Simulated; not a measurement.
**Ti2Co: convergence and cost**

One table from this session's results is given with a row withheld; the runs are named, their logs left out.

Computed with an electronic-structure code (DFT PBE, scalar-relativistic, plane waves, PAW for the base; runs at other levels say so in their headings and inputs, unless a step's input says otherwise).

## The starting structure

The structure is cubic, space group Fd-3m (No. 227). The conventional cell has a = 6.730 Å, b = 6.730 Å, c = 6.730 Å, α = 90.00°, β = 90.00°, γ = 90.00°. Ti (site symmetry -3m) has 6 Ti at 2.38 Å as nearest neighbours. Around Co (site symmetry -43m) lie 12 Ti at 2.79 Å and 4 Co at 2.91 Å.

Structure file:

```cif
data_structure
_symmetry_space_group_name_H-M 'Fd-3m:1'
_symmetry_Int_Tables_number 227
_cell_length_a 6.7300
_cell_length_b 6.7300
_cell_length_c 6.7300
_cell_angle_alpha 90.000
_cell_angle_beta 90.000
_cell_angle_gamma 90.000
_cell_volume 304.82
loop_
_atom_site_label
_atom_site_type_symbol
_atom_site_symmetry_multiplicity
_atom_site_Wyckoff_symbol
_atom_site_fract_x
_atom_site_fract_y
_atom_site_fract_z
_atom_site_occupancy
Ti1 Ti 16 d 0.12500 0.62500 0.12500 1
Co1 Co 8 a 0.50000 0.00000 0.50000 1
```

Source of the structure: the Crystallography Open Database. It is taken as it stands there.

Set-up of the first run:

Input file input.yaml:

```yaml
crystal:
  lattice:
    - [0.0, 3.365, 3.365]
    - [3.365, 0.0, 3.365]
    - [3.365, 3.365, 0.0]
  atoms:
    - { symbol: Ti, position: [0.125, 0.125, 0.125] }
    - { symbol: Ti, position: [0.625, 0.125, 0.125] }
    - { symbol: Ti, position: [0.125, 0.125, 0.625] }
    - { symbol: Ti, position: [0.125, 0.625, 0.125] }
    - { symbol: Co, position: [0.5, 0.5, 0.5], spin: 3.0 }
    - { symbol: Co, position: [0.75, 0.75, 0.75], spin: 3.0 }
basis:
  ecutwfc: 420
kpoints:
  mp_grid: { grid: [6, 6, 6] }
hamiltonian:
  xc: pbe
scf:
  occupations: { method: gaussian, width: 0.1 }
output:
  forces: true
  stress: true
  eigenvalues: true
  populations: true
magnetization:
  spin_polarized: true
```

Run with:

```bash
$ dft run input.yaml --threads 1 --pin off --max-ram 2560MiB --backend cpu --events-out ev --progress --plain --runs-dir out
```

Among the steps run: Probe: one point at the start; The base run, for reference; Relaxing with functional LDA; Relaxation, functional: PBEsol; Relaxing with functional PBE; Relaxation, functional: r2SCAN.

One table of the session follows, with a row left open; its other results are not shown here.

```
functional  a (Å)  volume (Å³/atom)
       LDA  6.866             13.49
    PBEsol  6.979             14.16
       PBE  7.112             14.99
    r2SCAN      ?                 ?
```

Q: Estimate the row for r2SCAN from the others.

As computed: a (Å): 7.129; volume (Å³/atom): 15.10. In the column «a (Å)» it is the highest.

Times: CPU seconds on a shared machine, a rough guide.

To keep in mind: The listed cell is far from this method's equilibrium (23.8 GPa, forces up to 0.00 eV/Å), so its values are not those of the relaxed crystal. Other magnetic orders or occupations could lie lower; they were not searched in full.
